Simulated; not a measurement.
The geometry is COD entry 2310175, unchecked; take it as a test cell.

Input and log of a run on ScIr₂: DFT, PBE, PAW with the program's default frozen-core files, scalar-relativistic.

```yaml
crystal:
  lattice:
    - [0.0, 3.674, 3.674]
    - [3.674, 0.0, 3.674]
    - [3.674, 3.674, 0.0]
  atoms:
    - { symbol: Sc, position: [0.5, 0.5, 0.5] }
    - { symbol: Sc, position: [0.75, 0.75, 0.75] }
    - { symbol: Ir, position: [0.125, 0.125, 0.125] }
    - { symbol: Ir, position: [0.625, 0.125, 0.125] }
    - { symbol: Ir, position: [0.125, 0.125, 0.625] }
    - { symbol: Ir, position: [0.125, 0.625, 0.125] }
kpoints:
  mp_grid: { grid: [7, 7, 7] }
  band_path:
    path:
      - [0.0, 0.0, 0.0]
      - [0.5, 0.0, 0.5]
      - [0.625, 0.25, 0.625]
      - [0.375, 0.375, 0.75]
      - [0.0, 0.0, 0.0]
      - [0.5, 0.5, 0.5]
      - [0.5, 0.25, 0.75]
      - [0.5, 0.0, 0.5]
    npoints: 8
scf:
  occupations: { method: fermi_dirac, width: 0.08 }
hamiltonian:
  xc: pbe
  pseudopotentials: { kind: paw }
output:
  forces: true
  stress: true
  eigenvalues: true
  efg: { contact_densities: true }
  populations: true
  bader: true
  dos: { projected: true, de: 0.2, e_range: [-14, 8] }
```

Output:

```
Ir: output.efg is read without spin–orbit coupling, which moves field gradients at and beside such atoms by some per cent and up to a factor of two; PAW files take it under magnetization.noncollinear and magnetization.spin_orbit
Engine: dft
Pseudopotentials: kind: paw
Pseudopotential: Sc, paw, valence charge 11, recommended cutoff 420 eV (normal)
Pseudopotential: Ir, paw, valence charge 17, recommended cutoff 420 eV (normal)
Functional definition: PBE
  parameter kappa = 0.804
  parameter beta = 0.06672455060314922
  exchange = pbe_x(kappa = kappa, mu = beta*pi^2/3)
  correlation = pbe_c(beta = beta)
Crystal: 6 atoms, lattice volume = 99.185 Å³
Basis set: ecut = 420 eV, 1917 PW (Γ), exchange–correlation on 72×72×72 points (8 copies of the dense FFT grid, shifted against one another)
Bands: 54, of which v1, the nominal top of the filled ones, is band 45 counted from 1 (44 counted from 0)
Symmetry: 48 space group operations
Space group: Fd-3m (ITA 227), of the structure as read, at distance tolerance 4.6e-5 Å
k-points: 20 of 343
Non-local potential: Sc, projectors of the file, l = 0: 3, l = 1: 2, l = 2: 3, l = 3: 1
Non-local potential: Ir, projectors of the file, l = 0: 3, l = 1: 2, l = 2: 2, l = 3: 1
PAW form: soft (Blöchl's): semilocal exchange-correlation on the pseudo side does not see the compensation charge
PAW one-centre angular grid: Sc, 590 points (default); XC on 64 Gauss nodes
PAW one-centre angular grid: Ir, 590 points (default); XC on 64 Gauss nodes
Initial density: superposition of atomic densities (neutral atoms: chi_scale 0, normalization atom), corrected by the library's trained network
Initial wavefunctions: pseudopotential atomic-orbital guess
Functional: x = pbe(κ = 0.804, μ = 0.2195149727645171), c = pbe(β = 0.06672455060314922)
SCF iter   1: F=—  HF=-52017.314565 eV  |F-HF|=—  |Δ(HF+E_count)|=         —  Δρ=4.00e-3  dr2=1.46e-2  ethr=1.77e-3  ⟨swp⟩=4.0  Hψ=3297  notcnv=0
preconditioner: auto → Kerker (q_TF=auto, 2.684 Å⁻¹)  [metal: Δε(μ)=0.025 eV  Ē_g=5.083 eV  σ=0.080 eV  W_gap=0.08  n_scr=26 (ndim 8)  ℏωp=24.2 eV  f_vac=0.000  D(μ)=3.88/eV (n_scr^D=26)]
SCF iter   2: F=—  HF=-52017.316976 eV  |F-HF|=—  |Δ(HF+E_count)|=   2.41e-3  Δρ=2.25e-3  dr2=4.78e-3  ethr=1.62e-5  ⟨swp⟩=2.0  Hψ=1439  notcnv=0
SCF iter   3: F=—  HF=-52017.317194 eV  |F-HF|=—  |Δ(HF+E_count)|=   2.18e-4  Δρ=2.95e-4  dr2=6.94e-5  ethr=5.31e-6  ⟨swp⟩=1.4  Hψ=1145  notcnv=0
SCF iter   4: F=—  HF=-52017.317182 eV  |F-HF|=—  |Δ(HF+E_count)|=   1.14e-5  Δρ=8.76e-5  dr2=1.10e-5  ethr=7.72e-8  ⟨swp⟩=2.0  Hψ=1509  notcnv=0
SCF iter   5: F=—  HF=-52017.317182 eV  |F-HF|=—  |Δ(HF+E_count)|=   3.07e-7  Δρ=2.09e-5  dr2=2.39e-7  ethr=1.23e-8  ⟨swp⟩=1.4  Hψ=1117  notcnv=0
SCF iter   6: F=-52017.317182 eV  HF=-52017.317182 eV  |F-HF|=3.68e-9  |Δ(HF+E_count)|=   9.42e-8  Δρ=3.79e-6  dr2=1.63e-8  ethr=1.11e-10  ⟨swp⟩=4.7  Hψ=3461  notcnv=0
SCF 1 converged in 6 iterations: F = -52017.317182 eV  dr2 = 1.63e-8
  greatest PAW one-centre occupation: 1.000 electrons in one spin orbital (limit 2), on the Ir atom at site 5 (counted from 0), in its partial waves of l = 0
NSCF: frozen V_eff on 57 k-points
SCF converged after 6 iterations
Free energy (F): -52017.317182 eV
Harris-Foulkes:  -52017.317182 eV  (|F-HF|=3.68e-9)
Internal energy: -52017.233609 eV  (E = F + TS)
E sigma→0 (E₀):  -52017.275396 eV
Entropy (-TS):   -0.083573 eV (-13.929 meV/atom)
Fermi energy:    19.275726 eV
--- Per-component energies (eV) ---
  E_band       = -863.762870
  E_kinetic    = 3017.792452
  E_local      = -7300.503412  (includes V_loc(G=0)·N_el)
  E_nonlocal   = 455.304107
  E_hartree    = 2793.148576
  E_xc         = -1283.885387
  E_vxc        = -1463.106757  (∫ρ·V_xc dr)
  E_paw        = -38804.469532  (= ΣΔE_a)
  E_vpaw       = -1159.542093  (= ΣTr[D̂ρ^β])
  E_aug_tail   = 0.000265  (compensation charges beyond the density's cutoff)
  E_ewald      = -10894.620678
  E_smearing   = -0.083573  (= −TS)
  E_closure    = -0.000000  (closes the sum)
  Σ components = -52017.317182   (vs F -52017.317182, Δ=0.00e0)
--- Forces (eV/Å), atoms counted from 1 ---
  atom   1  Sc    -0.00000000    -0.00000000     0.00000000
  atom   2  Sc    -0.00000000    -0.00000000     0.00000000
  atom   3  Ir     0.00000000    -0.00000000     0.00000000
  atom   4  Ir     0.00000000    -0.00000000     0.00000000
  atom   5  Ir     0.00000000    -0.00000000     0.00000000
  atom   6  Ir     0.00000000    -0.00000000     0.00000000
  max |Σ_I F_I| component: 9.83e-18 eV/Å
--- Stress (GPa, compression-positive) ---
        5.174666       0.000000       0.000000
        0.000000       5.174666       0.000000
        0.000000       0.000000       5.174666
  P = ⅓ Tr σ = 5.1747 GPa (51.747 kbar)
--- PAW observables at the nuclei: V_zz in 10²¹ V/m², potentials from the cell's mean, atoms counted from 1 ---
  atom   1  Sc V_zz =    +0.000000   η = 0.0000   by run symmetry: forbidden
            electrostatic potential = -2381.382567 V   contact ρ = 48557.471515 e/Å³
  atom   2  Sc V_zz =    +0.000000   η = 0.0000   by run symmetry: forbidden
            electrostatic potential = -2381.382567 V   contact ρ = 48557.471515 e/Å³
  atom   3  Ir V_zz =   -22.158950   η = 0.0000   by run symmetry: allowed
            electrostatic potential = -15789.947133 V   contact ρ = 11166223.925610 e/Å³
  atom   4  Ir V_zz =   -22.158950   η = 0.0000   by run symmetry: allowed
            electrostatic potential = -15789.947133 V   contact ρ = 11166223.925610 e/Å³
  atom   5  Ir V_zz =   -22.158950   η = 0.0000   by run symmetry: allowed
            electrostatic potential = -15789.947133 V   contact ρ = 11166223.925610 e/Å³
  atom   6  Ir V_zz =   -22.158950   η = 0.0000   by run symmetry: allowed
            electrostatic potential = -15789.947133 V   contact ρ = 11166223.925610 e/Å³
--- Band table (eV; the first three rows and the last of 20) ---
  k-point 0: bands = ["-72.9392", "-72.8583", "-72.8583", "-72.8583", "-30.6582", "-30.4514", "-30.3946", "-30.0490", "-30.0490", "-30.0490", "-29.8306", "-29.8306", "-29.4969", "-29.4969", "-29.4969", "-29.4753", "-29.4753", "-29.4753", "-9.1234", "-9.1234", "-9.1234", "-8.9793", "-8.9793", "-8.9793", "9.6939", "12.2464", "12.9776", "12.9776", "12.9776", "14.4575", "14.4575", "14.5767", "14.5767", "14.5767", "18.2886", "18.2886", "18.2886", "18.6241", "18.6241", "18.6365", "18.6365", "18.6365", "18.7029", "18.7029", "18.9558", "18.9558", "18.9558", "20.5541", "21.2855", "21.2855", "21.2855", "21.8336", "21.8336", "21.8336"]
  k-point 1: bands = ["-72.9363", "-72.8612", "-72.8583", "-72.8583", "-30.6267", "-30.4518", "-30.3967", "-30.0427", "-30.0352", "-30.0352", "-29.8232", "-29.8232", "-29.5362", "-29.5092", "-29.5092", "-29.4854", "-29.4854", "-29.4753", "-9.1254", "-9.1254", "-9.1210", "-8.9831", "-8.9770", "-8.9770", "9.9138", "12.4187", "13.0452", "13.1114", "13.1114", "14.4928", "14.5330", "14.5330", "14.6967", "14.6967", "17.7417", "17.9306", "17.9306", "17.9923", "17.9923", "18.5680", "18.5680", "18.6116", "18.8151", "19.0252", "19.0252", "19.3784", "19.3784", "19.8009", "21.1548", "21.1548", "21.6664", "21.6664", "21.8334", "21.8704"]
  k-point 2: bands = ["-72.9286", "-72.8690", "-72.8583", "-72.8583", "-30.5484", "-30.4514", "-30.4027", "-30.0228", "-30.0042", "-30.0042", "-29.7953", "-29.7953", "-29.6378", "-29.5672", "-29.5672", "-29.4893", "-29.4893", "-29.4752", "-9.1296", "-9.1296", "-9.1195", "-8.9875", "-8.9720", "-8.9720", "10.4802", "12.8658", "13.2933", "13.4272", "13.4272", "14.3008", "14.7447", "14.7447", "15.1016", "15.1016", "16.7015", "17.1299", "17.1299", "17.3368", "17.3368", "17.4437", "18.5494", "18.5494", "18.5565", "19.0111", "19.0111", "19.7444", "19.9052", "19.9052", "20.6203", "20.6203", "21.7064", "21.7064", "21.8331", "22.2646"]
  k-point 19: bands = ["-72.9045", "-72.8932", "-72.8583", "-72.8583", "-30.4377", "-30.4274", "-30.3035", "-30.1859", "-29.8864", "-29.8813", "-29.7899", "-29.7547", "-29.6989", "-29.6717", "-29.5797", "-29.5752", "-29.5729", "-29.5090", "-9.1550", "-9.1466", "-9.0660", "-9.0372", "-8.9562", "-8.9508", "12.2495", "13.0889", "14.1139", "14.2173", "14.4341", "14.7121", "14.9290", "14.9383", "15.0540", "15.2366", "15.7057", "15.9105", "16.0030", "16.3688", "16.7052", "16.9716", "17.4998", "17.5748", "17.7466", "17.9391", "19.1412", "19.5285", "20.1342", "20.1578", "20.8630", "20.9042", "21.2855", "21.6295", "21.8668", "22.0625"]
--- Löwdin populations: 6 sites ---
  site symbol       q [e]
     0     Sc     10.6186
     1     Sc     10.6186
     2     Ir     16.9646
     3     Ir     16.9646
     4     Ir     16.9646
     5     Ir     16.9646
  spilling = 0.010049 (of n_electrons = 90.000000)
--- Bader charges: 6 sites ---
  site symbol  charge [e]  shift [e]
     0     Sc      1.5881     0.0003
     1     Sc      1.5881     0.0003
     2     Ir     -0.7941     0.0002
     3     Ir     -0.7941     0.0002
     4     Ir     -0.7941     0.0002
     5     Ir     -0.7941     0.0002
  estimated error of the sums over rays = 3.2e-4 e
```

Time and hardware: the run behind this (6 atoms in its input) took 14 s of wall time on 2 threads (processor not recorded). The program was a development build.
